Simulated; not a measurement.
**Structures of CdPS₃: which is lowest?**

Plane-wave DFT with scalar-relativistic PAW potentials, cutoff 420 eV, Γ-centred meshes chosen by cell and gap, Gaussian smearing with energies taken to zero width. Every cell was relaxed (cell and atoms) in a run of its own, within the symmetry of its start. Functional: PBE+D3(BJ).

Relaxed structures (starts from databases or built by putting these elements on another compound's sites):
A. R-3, 10 atoms in the computed cell, a = 6.202 Å, c = 19.203 Å; sites (symmetry × multiplicity) Cd 3. × 6, P 3. × 6, S 1 × 18; start: database
B. C2/m, 10 atoms in the computed cell, a = 6.198 Å, b = 10.740 Å, c = 6.813 Å, β = 107.4°; sites (symmetry × multiplicity) Cd 2 × 4, P m × 4, S 1 × 8 + m × 4; start: database

Problem. Rank them by energy. Could pressure change the order?

Solution.
```tsv
structure	group	E − E(lowest) (meV/atom)	V (Å³/atom)	gap on mesh (eV)
A	R-3	0.0	21.33	1.87
B	C2/m	1.9	21.64	1.81
```

A and B are level within the 2 meV/atom that separate runs leave open. The two lowest differ in volume by under 3 %, too little for a first-order estimate of what pressure does to that pair (other pairs aren't weighed here). Other structures may lie lower than all of these, and vibrations aren't counted.

Cost: of two timed runs behind this (PBE+D3(BJ) cell relaxation; inputs of 10 atoms), the shorter needed 69 s of wall time and the longer 2 min, on 2 threads of Arm Neoverse V2 or Intel Xeon Platinum 8488C (Sapphire Rapids). The hosts were shared, and the program was a development build.
